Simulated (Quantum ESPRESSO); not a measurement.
Write the native input for Quantum ESPRESSO 7.5 that does the following.

- Task: single point
- Functional: PBE
- Potentials or basis: SSSP 1.3 efficiency PBE
- Cutoff: 816 eV
- Density cutoff: 5987 eV
- k mesh: 9 × 9 × 9
- Occupations: fermi-dirac, width 0.05 eV
- Spin: collinear spin, ferromagnetic start
- Starting moments: [0.0, 1.0] μB
- Mixing beta: 0.3
- Most SCF iterations: 120
- SCF threshold: 4e-10 Ry

The system is NiHg.

```
Hg Ni
1.0
     2.98399    0.00000    0.00000
     0.00000    2.98399    0.00000
     0.00000    0.00000    3.14000
Hg Ni
1 1
Direct
  0.00546 0.99824 0.02097
  0.50696 0.48982 0.50543
```

The cell isn't the ideal one: atoms moved at random, drawn with an rms of 0.05 Å.

One way to write it, as run:

pw.in

```
&CONTROL
  calculation = 'scf'
  prefix = 'pwscf'
  outdir = './tmp'
  pseudo_dir = './pseudo'
  tprnfor = .true.
  tstress = .true.
  disk_io = 'nowf'
/
&SYSTEM
  ibrav = 0
  nat = 2
  ntyp = 2
  ecutwfc = 60
  ecutrho = 440
  nbnd = 30
  occupations = 'smearing'
  smearing = 'fd'
  degauss = 0.00367493
  nspin = 2
  starting_magnetization(1) = 0
  starting_magnetization(2) = 0.0556
/
&ELECTRONS
  conv_thr = 4d-10
  electron_maxstep = 120
  mixing_beta = 0.3
/
ATOMIC_SPECIES
Hg   200.5920 Hg_ONCV_PBE-1.0.oncvpsp.upf
Ni    58.6934 ni_pbe_v1.4.uspp.F.UPF
CELL_PARAMETERS angstrom
   2.9839906166    0.0000000000    0.0000000000
   0.0000000000    2.9839906166    0.0000000000
   0.0000000000    0.0000000000    3.1400000000
ATOMIC_POSITIONS crystal
Hg     0.0054630000   -0.0017620000    0.0209730000
Ni     0.5069550000    0.4898170000    0.5054280000
K_POINTS automatic
9 9 9 0 0 0
```

Potentials or basis: SSSP 1.3 efficiency PBE.

Command:

```sh
$ OMP_NUM_THREADS=1 mpirun -n 2 pw.x -nk 2 -in pw.in > pw.out
```

It gave:

```json
{
 "Pressure": "18.0 GPa",
 "Largest force": "0.460 eV/Å",
 "Band gap on the k mesh": "none (metal or under the smearing width)",
 "Net moment": "0.00 μB per cell",
 "Absolute moment": "0.00 μB per cell",
 "Valence electrons inside the program's atomic spheres": "Hg 17.41; Ni 16.92"
}
```

It took 6.2 min on 2 MPI ranks on Arm Neoverse V1 (shared host), peak memory 0.72 GiB a rank.
